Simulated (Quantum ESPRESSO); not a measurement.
# AlIr (Pm-3m) in Quantum ESPRESSO: notebook

The runs below take AlIr through single point, equation of state, with LDA.

Everything below comes from runs of Quantum ESPRESSO 7.5. Logs are shortened: lines on timing, memory, paths and dates and some standing lists are left out, and cuts for length are marked.

## (1) Starting point

It takes space group Pm-3m (No. 221, cubic). The conventional cell has a = 2.995 Å, b = 2.995 Å, c = 2.995 Å, α = 90.00°, β = 90.00°, γ = 90.00°. Around Ir (site symmetry m-3m) lie 8 Al at 2.59 Å. Al (site symmetry m-3m) has 8 Ir at 2.59 Å as nearest neighbours.

The cell comes from a database or a generator and needn't be the stable form of this composition.

## (2) Single point, LDA, 12.62 Å³/atom

pw.in reads:

```
&CONTROL
  calculation = 'scf'
  prefix = 'pwscf'
  outdir = './tmp'
  pseudo_dir = './pseudo'
  tstress = .true.
  disk_io = 'nowf'
/
&SYSTEM
  ibrav = 0
  nat = 2
  ntyp = 2
  ecutwfc = 45
  ecutrho = 360
  nbnd = 15
  occupations = 'smearing'
  smearing = 'fd'
  degauss = 0.00367493
/
&ELECTRONS
  conv_thr = 4d-10
  electron_maxstep = 120
  mixing_beta = 0.5
/
ATOMIC_SPECIES
Ir   192.2170 ir_lda_v1.2.uspp.F.UPF
Al    26.9815 al_lda_v1.uspp.F.UPF
CELL_PARAMETERS angstrom
   2.9334243328    0.0000000000    0.0000000000
   0.0000000000    2.9334243328    0.0000000000
   0.0000000000    0.0000000000    2.9334243328
ATOMIC_POSITIONS crystal
Ir     0.5000000000    0.5000000000    0.5000000000
Al     0.0000000000    0.0000000000    0.0000000000
K_POINTS automatic
9 9 9 0 0 0
```

Potentials or basis: GBRV 1.5 LDA.

The run is started by

```bash
OMP_NUM_THREADS=1 mpirun -n 2 pw.x -nk 2 -in pw.in > pw.out
```

pw.out:

```text
This program is part of the open-source Quantum ESPRESSO suite
     for quantum simulation of materials; please cite
[... 13 lines left out ...]
     --------------------
     sticks:   dense  smooth     PW     G-vecs:    dense   smooth      PW
     Sum         877     437    137                19597     6979    1237

     Using Slab Decomposition

     bravais-lattice index     =            0
     lattice parameter (alat)  =       5.5434  a.u.
     unit-cell volume          =     170.3418 (a.u.)^3
     number of atoms/cell      =            2
     number of atomic types    =            2
     number of electrons       =        18.00
     number of Kohn-Sham states=           15
     kinetic-energy cutoff     =      45.0000  Ry
     charge density cutoff     =     360.0000  Ry
     scf convergence threshold =      4.0E-10
     mixing beta               =       0.5000
     number of iterations used =            8  plain     mixing
     Exchange-correlation= SLA  PZ   NOGX NOGC
                           (   1   1   0   0   0   0   0)

     celldm(1)=   5.543369  celldm(2)=   0.000000  celldm(3)=   0.000000
     celldm(4)=   0.000000  celldm(5)=   0.000000  celldm(6)=   0.000000

     crystal axes: (cart. coord. in units of alat)
               a(1) = (   1.000000   0.000000   0.000000 )
               a(2) = (   0.000000   1.000000   0.000000 )
               a(3) = (   0.000000   0.000000   1.000000 )

     reciprocal axes: (cart. coord. in units 2 pi/alat)
               b(1) = (  1.000000  0.000000  0.000000 )
               b(2) = (  0.000000  1.000000  0.000000 )
               b(3) = (  0.000000  0.000000  1.000000 )

     PseudoPot. # 1 for Ir read from file:
     ir_lda_v1.2.uspp.F.UPF
     Pseudo is Ultrasoft + core correction, Zval = 15.0
     Generated by new atomic code, or converted to UPF format
     Using radial grid of  983 points,  7 beta functions with:
                l(1) =   0
                l(2) =   0
                l(3) =   1
                l(4) =   1
                l(5) =   1
                l(6) =   2
                l(7) =   2
     Q(r) pseudized with  8 coefficients,  rinner =    1.400   1.400   1.400
                                                       1.400   1.400

     PseudoPot. # 2 for Al read from file:
     al_lda_v1.uspp.F.UPF
     Pseudo is Ultrasoft + core correction, Zval =  3.0
     Generated by new atomic code, or converted to UPF format
     Using radial grid of  893 points,  3 beta functions with:
                l(1) =   0
                l(2) =   1
                l(3) =   2
     Q(r) pseudized with  8 coefficients,  rinner =    0.900   0.900   0.900
                                                       0.900   0.900

     atomic species   valence    mass     pseudopotential
     Ir               15.00   192.21700     Ir( 1.00)
     Al                3.00    26.98150     Al( 1.00)

     48 Sym. Ops., with inversion, found

   Cartesian axes

     site n.     atom                  positions (alat units)
         1        Ir     tau(   1) = (   0.5000000   0.5000000   0.5000000  )
         2        Al     tau(   2) = (   0.0000000   0.0000000   0.0000000  )

     number of k points=    35  Fermi-Dirac smearing, width (Ry)=  0.0037
                       cart. coord. in units 2pi/alat
        k(    1) = (   0.0000000   0.0000000   0.0000000), wk =   0.0027435
        k(    2) = (   0.0000000   0.0000000   0.1111111), wk =   0.0164609
        k(    3) = (   0.0000000   0.0000000   0.2222222), wk =   0.0164609
        k(    4) = (   0.0000000   0.0000000   0.3333333), wk =   0.0164609
        k(    5) = (   0.0000000   0.0000000   0.4444444), wk =   0.0164609
        k(    6) = (   0.0000000   0.1111111   0.1111111), wk =   0.0329218
[... 27 lines left out ...]
        k(   34) = (   0.3333333   0.4444444   0.4444444), wk =   0.0658436
        k(   35) = (   0.4444444   0.4444444   0.4444444), wk =   0.0219479

     Dense  grid:    19597 G-vectors     FFT dimensions: (  36,  36,  36)

     Smooth grid:     6979 G-vectors     FFT dimensions: (  24,  24,  24)

     Initial potential from superposition of free atoms

     starting charge      17.4978, renormalised to      18.0000

     negative rho (up, down):  3.596E-01 0.000E+00
     Starting wfcs are   16 randomized atomic wfcs

     Self-consistent Calculation

     iteration #  1     ecut=    45.00 Ry     beta= 0.50
     Davidson diagonalization with overlap
     ethr =  1.00E-02,  avg # of iterations =  4.7

     negative rho (up, down):  3.038E-01 0.000E+00

     total energy              =    -188.10123563 Ry
     estimated scf accuracy    <       1.52779134 Ry

     iteration #  2     ecut=    45.00 Ry     beta= 0.50
     Davidson diagonalization with overlap
     ethr =  8.49E-03,  avg # of iterations =  2.0

     negative rho (up, down):  3.167E-01 0.000E+00

     total energy              =    -188.56478732 Ry
     estimated scf accuracy    <       0.55690307 Ry

     iteration #  3     ecut=    45.00 Ry     beta= 0.50
     Davidson diagonalization with overlap
     ethr =  3.09E-03,  avg # of iterations =  1.4

     negative rho (up, down):  3.062E-01 0.000E+00

     total energy              =    -188.66497571 Ry
     estimated scf accuracy    <       0.00527798 Ry

     iteration #  4     ecut=    45.00 Ry     beta= 0.50
     Davidson diagonalization with overlap
     ethr =  2.93E-05,  avg # of iterations =  4.5

     negative rho (up, down):  3.091E-01 0.000E+00

     total energy              =    -188.66604907 Ry
     estimated scf accuracy    <       0.00093484 Ry

     iteration #  5     ecut=    45.00 Ry     beta= 0.50
     Davidson diagonalization with overlap
     ethr =  5.19E-06,  avg # of iterations =  2.4

     negative rho (up, down):  3.096E-01 0.000E+00

     total energy              =    -188.66613203 Ry
     estimated scf accuracy    <       0.00000706 Ry

     iteration #  6     ecut=    45.00 Ry     beta= 0.50
     Davidson diagonalization with overlap
     ethr =  3.92E-08,  avg # of iterations =  6.5

     negative rho (up, down):  3.097E-01 0.000E+00

     total energy              =    -188.66613596 Ry
     estimated scf accuracy    <       0.00000252 Ry

     iteration #  7     ecut=    45.00 Ry     beta= 0.50
     Davidson diagonalization with overlap
     ethr =  1.40E-08,  avg # of iterations =  2.0

     negative rho (up, down):  3.097E-01 0.000E+00

     total energy              =    -188.66613636 Ry
     estimated scf accuracy    <       0.00000010 Ry

     iteration #  8     ecut=    45.00 Ry     beta= 0.50
     Davidson diagonalization with overlap
     ethr =  5.42E-10,  avg # of iterations =  1.9

     negative rho (up, down):  3.097E-01 0.000E+00

     total energy              =    -188.66613638 Ry
     estimated scf accuracy    <          1.3E-09 Ry

     iteration #  9     ecut=    45.00 Ry     beta= 0.50
     Davidson diagonalization with overlap
     ethr =  6.96E-12,  avg # of iterations =  2.3

     negative rho (up, down):  3.097E-01 0.000E+00

     End of self-consistent calculation

          k = 0.0000 0.0000 0.0000 (   895 PWs)   bands (ev):

   -30.1085 -30.1085 -30.1085   6.7402  13.2372  13.2372  17.6859  17.6859
    17.6859  23.9272  23.9272  23.9272  29.7923  29.7923  30.7249

          k = 0.0000 0.0000 0.1111 (   868 PWs)   bands (ev):

   -30.1324 -30.1064 -30.1064   7.0034  13.3229  13.3490  17.3432  17.3432
    17.7206  22.8364  24.4521  24.4521  29.0675  30.3588  30.7444

          k = 0.0000 0.0000 0.2222 (   860 PWs)   bands (ev):

   -30.1927 -30.1012 -30.1012   7.7564  13.5127  13.5519  16.6316  16.6316
    17.8101  21.0842  25.7026  25.7026  27.6017  30.6979  30.8836

          k = 0.0000 0.0000 0.3333 (   868 PWs)   bands (ev):

   -30.2607 -30.0954 -30.0954   8.8898  13.2290  13.8368  15.9829  15.9829
    17.9148  20.0498  26.2532  27.2195  27.2195  30.7298  31.1391

          k = 0.0000 0.0000 0.4444 (   868 PWs)   bands (ev):

   -30.3048 -30.0915 -30.0915  10.1396  12.3181  14.0401  15.6173  15.6173
    17.9849  19.8990  25.4684  28.5945  28.5945  30.7389  31.2259

          k = 0.0000 0.1111 0.1111 (   867 PWs)   bands (ev):

   -30.1310 -30.1296 -30.1044   7.2638  13.4119  13.4666  16.9617  17.2998
    17.4723  23.2396  23.3992  24.9689  29.0678  30.7403  30.7528

          k = 0.0000 0.1111 0.2222 (   860 PWs)   bands (ev):

   -30.1904 -30.1249 -30.0992   8.0072  13.5684  13.7123  16.2359  16.6675
    17.5082  21.4930  24.4164  26.2118  28.0031  30.7409  31.6551

          k = 0.0000 0.1111 0.3333 (   861 PWs)   bands (ev):

   -30.2582 -30.1188 -30.0934   9.1257  13.2385  13.9765  15.7866  16.0316
    17.6193  20.2770  25.5310  26.9675  27.7341  30.7428  32.2230

          k = 0.0000 0.1111 0.4444 (   862 PWs)   bands (ev):

   -30.3020 -30.1148 -30.0896  10.3928  12.2399  14.1942  15.6224  15.6700
    17.6958  19.9287  25.7033  27.2372  29.2065  30.4528  30.7451

          k = 0.0000 0.2222 0.2222 (   872 PWs)   bands (ev):

   -30.1862 -30.1828 -30.0942   8.7147  13.5729  14.1261  15.5784  16.6603
    16.9624  21.8706  23.0347  27.4280  27.8451  30.7449  33.1044

          k = 0.0000 0.2222 0.3333 (   866 PWs)   bands (ev):

   -30.2517 -30.1778 -30.0884   9.7563  13.1175  14.4539  15.5038  16.1561
    16.9760  20.6687  23.8077  27.0946  28.8283  30.7446  31.3364

          k = 0.0000 0.2222 0.4444 (   868 PWs)   bands (ev):

   -30.2952 -30.1734 -30.0846  10.9618  12.1463  14.6532  15.7005  15.8079
    17.0581  19.9657  24.8771  26.2621  29.7321  30.0110  30.7465

          k = 0.0000 0.3333 0.3333 (   874 PWs)   bands (ev):

   -30.2456 -30.2430 -30.0827  10.5519  12.8352  15.0937  15.5084  16.2405
    16.4290  20.5134  22.9230  26.6237  29.4252  30.7448  30.9029

          k = 0.0000 0.3333 0.4444 (   868 PWs)   bands (ev):

   -30.2874 -30.2395 -30.0790  11.1415  12.6074  15.3517  15.8738  15.9733
    16.4467  19.8598  23.1702  25.8598  29.3554  30.3745  30.7469
[... 58 lines left out ...]
   -30.1797 -30.1749 -30.1749   9.5859  14.1759  14.1759  15.6119  15.9093
    15.9093  23.6663  23.6663  24.1922  30.1703  30.7542  30.9726

          k = 0.2222 0.2222 0.3333 (   872 PWs)   bands (ev):

   -30.2429 -30.1714 -30.1684  10.4853  13.7111  14.0886  15.4714  15.8657
    16.4435  21.8829  24.8095  25.0641  28.4600  29.3434  30.7487

          k = 0.2222 0.2222 0.4444 (   867 PWs)   bands (ev):

   -30.2859 -30.1671 -30.1641  11.4325  12.8065  13.9410  15.3505  16.0870
    17.5707  20.3665  25.4939  26.3955  27.1305  27.9059  30.7483

          k = 0.2222 0.3333 0.3333 (   874 PWs)   bands (ev):

   -30.2370 -30.2344 -30.1634  11.1056  13.4687  13.9812  15.3890  16.4587
    16.6620  22.1411  23.5708  25.4745  27.1646  29.7853  30.7495

          k = 0.2222 0.3333 0.4444 (   872 PWs)   bands (ev):

   -30.2783 -30.2310 -30.1592  11.5429  13.2570  13.6693  15.3623  16.6784
    18.1420  20.6141  23.9763  24.9023  27.2149  28.9653  30.7481

          k = 0.2222 0.4444 0.4444 (   876 PWs)   bands (ev):

   -30.2735 -30.2731 -30.1551  11.4818  13.4751  13.6381  15.1498  18.3135
    18.5410  20.2798  22.7312  23.5102  27.6808  30.0106  30.4403

          k = 0.3333 0.3333 0.3333 (   874 PWs)   bands (ev):

   -30.2310 -30.2275 -30.2275  11.5447  13.3330  13.3330  16.5302  16.8027
    16.8027  23.3399  23.5159  23.5159  27.2018  29.2256  29.2256

          k = 0.3333 0.3333 0.4444 (   880 PWs)   bands (ev):

   -30.2709 -30.2251 -30.2229  11.8390  12.9715  13.0943  16.7890  16.8908
    18.8053  21.2705  22.8629  24.7719  27.0195  27.7181  29.8186

          k = 0.3333 0.4444 0.4444 (   883 PWs)   bands (ev):

   -30.2662 -30.2658 -30.2195  11.9188  12.7840  12.8420  16.9585  18.7226
    19.4761  21.3357  21.9502  23.0914  27.5257  28.2441  28.9288

          k = 0.4444 0.4444 0.4444 (   882 PWs)   bands (ev):

   -30.2615 -30.2610 -30.2610  12.2178  12.4270  12.4270  18.8604  18.8604
    20.3879  21.0592  22.2217  22.2217  27.1575  27.8568  27.8568

     the Fermi energy is    19.5634 ev

!    total energy              =    -188.66613638 Ry
     estimated scf accuracy    <          7.5E-11 Ry
     smearing contrib. (-TS)   =      -0.00026472 Ry
     internal energy E=F+TS    =    -188.66587166 Ry

     The total energy is F=E-TS. E is the sum of the following terms:
     one-electron contribution =     -29.96983538 Ry
     hartree contribution      =      28.94079135 Ry
     xc contribution           =     -54.84720076 Ry
     ewald contribution        =    -132.78962687 Ry

     convergence has been achieved in   9 iterations

     Computing stress (Cartesian axis) and pressure

     negative rho (up, down):  3.097E-01 0.000E+00
          total   stress  (Ry/bohr**3)                   (kbar)     P=      104.89
   0.00071300   0.00000000   0.00000000          104.89        0.00        0.00
   0.00000000   0.00071300   0.00000000            0.00      104.89        0.00
   0.00000000   0.00000000   0.00071300            0.00        0.00      104.89

=------------------------------------------------------------------------------=
   JOB DONE.
=------------------------------------------------------------------------------=
```

Wall time 4.2 s (2 MPI ranks of Intel Xeon 6975P-C (Granite Rapids), shared host); peak memory 0.2 GiB.

What came out:

```
Free energy            : -2566.9336 eV
Pressure               : 10.5 GPa
Band gap on the k mesh : none (metal or under the smearing width)
```

## (3) Single point, LDA, 12.89 Å³/atom

Edit pw.in of step 2 so:

```diff
@@ -28,5 +28,5 @@
 CELL_PARAMETERS angstrom
-   2.9334243328    0.0000000000    0.0000000000
-   0.0000000000    2.9334243328    0.0000000000
-   0.0000000000    0.0000000000    2.9334243328
+   2.9540829313    0.0000000000    0.0000000000
+   0.0000000000    2.9540829313    0.0000000000
+   0.0000000000    0.0000000000    2.9540829313
 ATOMIC_POSITIONS crystal
```

Potentials or basis: GBRV 1.5 LDA.

The run is started by

```bash
OMP_NUM_THREADS=1 mpirun -n 2 pw.x -nk 2 -in pw.in > pw.out
```

It took 4.3 s on 2 MPI ranks of Intel Xeon 6975P-C (Granite Rapids), shared host; peak memory 0.2 GiB.

Results (log left out):

```
Free energy            : -2566.9586 eV
Pressure               : 4.3 GPa
Band gap on the k mesh : none (metal or under the smearing width)
```

## (4) Single point, LDA, 13.16 Å³/atom

Edit pw.in of step 3 so:

```diff
@@ -28,5 +28,5 @@
 CELL_PARAMETERS angstrom
-   2.9540829313    0.0000000000    0.0000000000
-   0.0000000000    2.9540829313    0.0000000000
-   0.0000000000    0.0000000000    2.9540829313
+   2.9744565609    0.0000000000    0.0000000000
+   0.0000000000    2.9744565609    0.0000000000
+   0.0000000000    0.0000000000    2.9744565609
 ATOMIC_POSITIONS crystal
```

The run is started by

```bash
OMP_NUM_THREADS=1 mpirun -n 2 pw.x -nk 2 -in pw.in > pw.out
```

Wall time 4 s (2 MPI ranks of Intel Xeon 6975P-C (Granite Rapids), shared host); peak memory 0.2 GiB.

Results (log left out):

```yaml
Free_energy: -2566.9642 eV
Pressure: -1.1 GPa
Band_gap_on_the_k_mesh: none (metal or under the smearing width)
```

## (5) Single point, LDA, 13.43 Å³/atom

Edit pw.in of step 4 so:

```diff
@@ -28,5 +28,5 @@
 CELL_PARAMETERS angstrom
-   2.9744565609    0.0000000000    0.0000000000
-   0.0000000000    2.9744565609    0.0000000000
-   0.0000000000    0.0000000000    2.9744565609
+   2.9945548500    0.0000000000    0.0000000000
+   0.0000000000    2.9945548500    0.0000000000
+   0.0000000000    0.0000000000    2.9945548500
 ATOMIC_POSITIONS crystal
```

The run is started by

```bash
OMP_NUM_THREADS=1 mpirun -n 2 pw.x -nk 2 -in pw.in > pw.out
```

Wall time 4.1 s (2 MPI ranks of Intel Xeon 6975P-C (Granite Rapids), shared host); peak memory 0.2 GiB.

It converged, with:

- Free energy: -2566.9524 eV
- Pressure: -6.0 GPa
- Band gap on the k mesh: none (metal or under the smearing width)

## (6) Single point, LDA, 13.70 Å³/atom

Edit pw.in of step 5 so:

```diff
@@ -28,5 +28,5 @@
 CELL_PARAMETERS angstrom
-   2.9945548500    0.0000000000    0.0000000000
-   0.0000000000    2.9945548500    0.0000000000
-   0.0000000000    0.0000000000    2.9945548500
+   3.0143869170    0.0000000000    0.0000000000
+   0.0000000000    3.0143869170    0.0000000000
+   0.0000000000    0.0000000000    3.0143869170
 ATOMIC_POSITIONS crystal
```

Potentials or basis: GBRV 1.5 LDA.

The run is started by

```bash
OMP_NUM_THREADS=1 mpirun -n 2 pw.x -nk 2 -in pw.in > pw.out
```

Run time: 4.2 s. Hardware: 2 MPI ranks of Intel Xeon 6975P-C (Granite Rapids), shared host; peak memory 0.2 GiB.

It converged, with:

* Free energy: -2566.9251 eV
* Pressure: -10.4 GPa
* Band gap on the k mesh: none (metal or under the smearing width)

## (7) Single point, LDA, 13.96 Å³/atom

Edit pw.in of step 6 so:

```diff
@@ -28,5 +28,5 @@
 CELL_PARAMETERS angstrom
-   3.0143869170    0.0000000000    0.0000000000
-   0.0000000000    3.0143869170    0.0000000000
-   0.0000000000    0.0000000000    3.0143869170
+   3.0339614065    0.0000000000    0.0000000000
+   0.0000000000    3.0339614065    0.0000000000
+   0.0000000000    0.0000000000    3.0339614065
 ATOMIC_POSITIONS crystal
```

The run is started by

```bash
OMP_NUM_THREADS=1 mpirun -n 2 pw.x -nk 2 -in pw.in > pw.out
```

It took 4.3 s on 2 MPI ranks of Intel Xeon 6975P-C (Granite Rapids), shared host; peak memory 0.2 GiB.

Results (log left out):

```yaml
Free_energy: -2566.8839 eV
Pressure: -14.3 GPa
Band_gap_on_the_k_mesh: none (metal or under the smearing width)
```

## (8) Single point, LDA, 14.23 Å³/atom

Edit pw.in of step 7 so:

```diff
@@ -28,5 +28,5 @@
 CELL_PARAMETERS angstrom
-   3.0339614065    0.0000000000    0.0000000000
-   0.0000000000    3.0339614065    0.0000000000
-   0.0000000000    0.0000000000    3.0339614065
+   3.0532865225    0.0000000000    0.0000000000
+   0.0000000000    3.0532865225    0.0000000000
+   0.0000000000    0.0000000000    3.0532865225
 ATOMIC_POSITIONS crystal
```

The run is started by

```bash
OMP_NUM_THREADS=1 mpirun -n 2 pw.x -nk 2 -in pw.in > pw.out
```

It took 4.3 s on 2 MPI ranks of Intel Xeon 6975P-C (Granite Rapids), shared host; peak memory 0.22 GiB.

It converged, with:

```yaml
Free_energy: -2566.8306 eV
Pressure: -17.7 GPa
Band_gap_on_the_k_mesh: none (metal or under the smearing width)
```

## (9) Equation of state, LDA

Potentials or basis: GBRV 1.5 LDA.

No new run: the results of the series are fitted here.

Results:

```
Equilibrium volume                      : 13.11 Å³/atom
Bulk modulus                            : 259 GPa
Pressure derivative of the bulk modulus : 4.6
```

Energy against volume, from the lowest point:
```tsv
volume (Å³/atom)	energy (meV/atom)
12.621	15.34
12.890	2.81
13.158	0.00
13.427	5.93
13.695	19.57
13.964	40.14
14.232	66.84
```

Spin-orbit coupling is left out, which matters for the levels of Ir.
